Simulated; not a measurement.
**BaO: what symmetry allows forces and stress to be**

```xyz
4
Lattice="3.9891 0.0000 0.0000 -1.9946 3.4547 0.0000 0.0000 0.0000 6.5521" Properties=species:S:1:pos:R:3 pbc="T T T"
Ba    0.0000    2.3031    1.6798
Ba    1.9946    1.1516    4.8723
O     0.0000    0.0000    3.2760
O     0.0000    0.0000    0.0000
```

These are results of an electronic-structure code, DFT PBEsol, scalar-relativistic, plane waves, PAW, not measurements.

Settings: cutoff 420 eV, Γ-centred mesh 9×9×4 on the computed 4-atom cell, Gaussian smearing of 0.02 eV; no spin polarisation.

This distorted cell has space group P-3m1, with 12 operations.

Without a calculation: in which directions can each atom feel a force?

A force must be left unchanged by every operation that keeps its atom in place, so it lies in the space that those operations leave fixed. Atoms that the group maps onto each other feel forces of one size.
| atom | site symmetry | operations at the site | equivalent to atom | allowed force (Cartesian) |
| --- | --- | --- | --- | --- |
| Ba1 | 3m. | 6 | 1 | along (0.00, 0.00, 1.00) |
| Ba2 | 3m. | 6 | 1 | along (0.00, 0.00, 1.00) |
| O3 | -3m. | 12 | 3 | none |
| O4 | -3m. | 12 | 4 | none |

That leaves 1 independent force component of 12. A relaxation in this cell that keeps the symmetry moves the atoms in these directions alone.

And the stress tensor?

It must be invariant under the point group, which leaves 2 independent components: yz, xz, xy vanish; xx = yy.

Do the computed values obey this?

Yes. Forces (eV/Å):
```
Ba1  0.000  0.000 -0.464
Ba2  0.000  0.000  0.464
O3   0.000  0.000  0.000
O4   0.000  0.000  0.000
```

Stress (GPa, compression positive, xx yy zz yz xz xy): -9.06 -9.06 -3.12 0.00 0.00 0.00. The program imposes the same operations on density, forces and stress, so this confirms the analysis and is no independent test of the calculation.

This form isn't the usual stable structure of the compound.

Cost: the PBEsol single point behind this (4 atoms in its input) took 10 s on one thread (processor not recorded). The program was a development build.
